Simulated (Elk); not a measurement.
# Band structure of TiRh

```
Ti Rh
1.0
     2.94061    0.00000    0.00000
     0.00000    2.94061    0.00000
     0.00000    0.00000    3.41097
Ti Rh
1 1
Direct
  0.50000 0.50000 0.50000
  0.00000 0.00000 0.00000
```

Atom numbers follow the list: Ti1, Rh2.

Structure from Materials Project entry mp-2583 (possibly hypothetical), not relaxed further.

Spin polarisation is left out, and whether a magnetic state lies lower isn't shown here.

Theory: DFT, PBE, all-electron APW+lo, Dirac cores, scalar-relativistic bands (Elk 11.2.3 with local patches).

The runs use a Γ-centred 11×11×10 k mesh, Fermi–Dirac smearing of 0.0272 eV, R·Kmax = 8 on the mean sphere radius, lmax = 10, no spin polarisation; no run of a second program bears this one out, and levels, gaps and moments can depend on Elk's basis and start.

Points in fractions of the reciprocal vectors of this cell: Γ (0, 0, 0), X (0, 0.5, 0), M (0.5, 0.5, 0), Z (0, 0, 0.5), R (0, 0.5, 0.5), A (0.5, 0.5, 0.5). The path joins them by straight lines in the order Γ–X–M–Γ–Z–R–A–Z–X; legs that retrace an earlier one aren't tabulated. Energies are in eV from the Fermi level.

(1) List the levels at A between -5 and 5 eV.

(2) List the levels at M between -5 and 5 eV.

(3) List the levels at Γ between -5 and 5 eV.

(4) What is the band gap?

Results:

(1) -4.35, -3.83 (×2), -2.12, -1.48 (×2), -1.07, -0.23, 2.24, 3.00.

(2) -4.96, -4.28 (×2), -0.24, 0.88, 1.68 (×2), 2.23, 2.94 (×2), 3.00.

(3) -2.44 (×2), -1.57, 0.20, 1.31, 2.62, 2.73 (×2).

(4) none: with an odd electron count and no spin polarisation the bands can't all be full, a metal in this set-up (spin order or a larger cell could open a gap).

Cost: the Elk run behind this (2 atoms in its input) took 97 s (wall time) on one thread (processor not recorded). Command: `OMP_NUM_THREADS=1 elk`.
